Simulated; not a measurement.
Runs of the program on HgS. It takes space group F-43m (No. 216, cubic). The conventional cell has a = 5.852 Å, b = 5.852 Å, c = 5.852 Å, α = 90.00°, β = 90.00°, γ = 90.00°. Hg (site symmetry -43m) has 4 S at 2.53 Å as nearest neighbours. S (site symmetry -43m) has 4 Hg at 2.53 Å as nearest neighbours. Measurements of this composition are mostly on another form, of space group No. 152.

| task | level | potentials or basis | spin | cell | k mesh | cutoff (eV) | smearing | points for each segment of the path | other keys | mesh quality | gap on the mesh (eV) | pressure (GPa) |
| --- | --- | --- | --- | --- | --- | --- | --- | --- | --- | --- | --- | --- |
| electric field gradients | rPW86-PBE | built-in PAW | SOC, no magnetisation | as given | 8 × 8 × 8 | 420 | fermi-dirac 0.01 eV | - | - | not flagged | 0.11 | 6.9 |
| electrostatic potential | r2SCANh+D3(BJ) | built-in PAW | off | volume scaled by 1.15 | 5 × 5 × 5 | 500 | gaussian 0.02 eV | - | - | not flagged | none | (a) |
| density of states | B3LYP+D3(BJ) | built-in PAW earlier set | off | as given | 4 × 4 × 4 | 690 | methfessel-paxton 0.1 eV | - | hamiltonian.xc = b3lyp | coarse | 0.70 | 1.7 |
| projected density of states | exchange(pbe),correlation(none), exx(left-out) | NC with PseudoDojo standard (PBE files) | off | volume scaled by 1.04 | 8 × 8 × 8 | 898 | gaussian 0.05 eV | - | basis.xc_grid = 3; hamiltonian.pseudopotentials = kind nc | not flagged | none | (b) |
| band structure | BPBE+D3(BJ) | PseudoDojo standard (PBE files) | SOC, no magnetisation | as given | 8 × 8 × 8 | 898 | cold 0.025 eV | 14 | - | not flagged | 0.11 | -1.7 |
| relaxation of cell and atoms | rPW86-PBE+rVV10 | built-in PAW earlier set | off | relaxed from: volume scaled by 1.25 | 8 × 8 × 8 | 1000 | methfessel-paxton 0.1 eV | - | - | not flagged | - | 0.0 |

Problem. Fill in the values left out.

Solution. (a) -5.9; (b) 11.2.

Caveats: some runs use coarse meshes; the PAW data sets come from PBE, with cores solved anew for the run's functional, which leaves a small shift of forces and pressure (some runs); the dispersion damping was fitted for another functional or another form of the correction (some runs); the thresholds are loose for stress (some runs); the potentials were made for another functional, which shifts forces and pressure (some runs); pairwise dispersion overbinds metals, which lowers pressure and volume (some runs); spin-orbit coupling is left out, which moves the levels of the heavy elements (some runs); the k mesh misses the band edges, so the gap on the mesh is wider than the one along the path (some runs).

A k mesh can miss the band edges, and rows without SOC leave out spin-orbit coupling on Hg.

A gap of «none» marks a metal or a gap under the smearing width.

Runs at the PBE level aren't shown here.

Run times: 6 timed runs behind this (inputs of 2 atoms) needed 10 s to 2.5 min of wall time each (median 40 s), on one thread of Arm Neoverse V2. Among them: BPBE+D3(BJ) band structure with spin-orbit coupling, 2.5 min. Launch command: `dft run input.yaml --threads 1 --pin off --max-ram 2560MiB --backend cpu --events-out ev --progress --plain --runs-dir out`. The hosts were shared, so the times are rough. The program was a development build.
